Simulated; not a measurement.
Runs of the program on LaBi. Symmetry: Fm-3m, No. 225, cubic system. The conventional cell has a = 6.565 Å, b = 6.565 Å, c = 6.565 Å, α = 90.00°, β = 90.00°, γ = 90.00°. Bi (site symmetry m-3m) is surrounded by 6 La at 3.28 Å. La (site symmetry m-3m) has 6 Bi at 3.28 Å as nearest neighbours.

| task | level | spin | cell | k mesh | points for each segment of the path | gap on the mesh (eV) | pressure (GPa) | relaxed volume (Å³/atom) |
| --- | --- | --- | --- | --- | --- | --- | --- | --- |
| relaxation of cell and atoms | PBEsol | off | relaxed | 7 × 7 × 7 | - | - | 0.0 | 35.25 |
| band structure | PBE | SOC, no magnetisation | as given | 5 × 5 × 5 | 14 | none | 1.9 | - |
| relaxation of cell and atoms | LDA | off | relaxed | 7 × 7 × 7 | - | - | 0.0 | (b) |
| relaxation of cell and atoms | PBE | off | relaxed | 7 × 7 × 7 | - | - | 0.0 | 36.94 |
| band structure | PBEsol | off | as given | 7 × 7 × 7 | 14 | none | (a) | - |

Alike in all rows: potentials or basis built-in PAW; cutoff (eV) 420; smearing fermi-dirac 0.05 eV.

Problem. Fill in the values left out.

Solution. (a) -0.2; (b) 34.41.

Caveats: spin-orbit coupling is left out, which moves the levels of the heavy elements (some runs); the plane-wave basis is chosen anew once the cell has moved, so the energies of steps on either side of that aren't comparable (some runs); the PAW data sets come from PBE, with cores solved anew for the run's functional, which leaves a small shift of forces and pressure (some runs).

A k mesh can miss the band edges, and rows without SOC leave out spin-orbit coupling on Bi, La.

A gap of «none» marks a metal or a gap under the smearing width.

Wall-clock times with 2 atoms in the input: PBEsol band structure, 3 s; LDA cell relaxation, 3.4 s; PBEsol cell relaxation, 3.7 s; PBE cell relaxation, 4.4 s; PBE band structure with spin-orbit coupling, 23 s. They ran on 2 threads of Arm Neoverse V1. Launch command: `dft run input.yaml --threads 2 --pin off --max-ram 5632MiB --backend cpu --events-out ev --progress --plain --runs-dir out`. Each time covers all that its run computed. The hosts were shared, and the program was a development build.
